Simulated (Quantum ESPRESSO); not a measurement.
The system is ZrGeS.

```
Zr Ge S
1.0
     3.62600    0.00000    0.00000
     0.00000    3.62600    0.00000
     0.00000    0.00000    8.01900
Zr Ge S
2 2 2
Direct
  0.50000 0.00000 0.72400
  0.00000 0.50000 0.27600
  0.50000 0.50000 0.00000
  0.00000 0.00000 0.00000
  0.50000 0.00000 0.37800
  0.00000 0.50000 0.62200
```

| Quantity | Value |
| --- | --- |
| Program | Quantum ESPRESSO 7.5 |
| Task | single point |
| Functional | PBE |
| Potentials or basis | SSSP 1.3 efficiency PBE |
| Cutoff | 748 eV |
| Density cutoff | 5987 eV |
| k mesh | 7 × 7 × 4 |
| Occupations | fermi-dirac, width 0.05 eV |
| Spin | no spin polarisation |

On this cell: pressure 2.7 GPa; largest force 0.115 eV/Å; band gap on the k mesh none (metal or under the smearing width).

The same run follows on a disturbed copy (atoms moved at random, drawn with an rms of 0.05 Å):

```
Zr Ge S
1.0
     3.62600    0.00000    0.00000
     0.00000    3.62600    0.00000
     0.00000    0.00000    8.01900
Zr Ge S
2 2 2
Cartesian
  1.8129 0.0046 5.7676
  0.0001 1.7974 2.1929
  1.8043 1.7995 -0.0278
  -0.0112 0.0580 0.0218
  1.8263 0.0142 3.0766
  0.0127 1.7801 5.0103
```

What changes?

The energy (extrapolated to zero smearing) moves by +11.2 meV/atom; pressure 2.9 GPa; largest force 0.703 eV/Å; band gap on the k mesh none (metal or under the smearing width).

Forces in eV/Å, atoms in the order of the input:
```
Zr   0.045 -0.260  0.642
Zr   0.039  0.367  0.526
Ge   0.013  0.437  0.025
Ge   0.043 -0.627 -0.315
S   -0.065 -0.244 -0.450
S   -0.073  0.327 -0.429
```

Stress tensor (GPa, compression positive):
```
 2.57 -0.02  0.00
-0.02  3.03  0.32
 0.00  0.32  3.05
```

Timing: of two timed runs behind this (PBE single point; inputs of 6 atoms), the shorter needed 2.2 min of wall time and the longer 7 min, on one thread of Arm Neoverse V2. Launch command of the longer: `OMP_NUM_THREADS=1 pw.x -in pw.in > pw.out`. The hosts were shared with other jobs, which can slow a run.
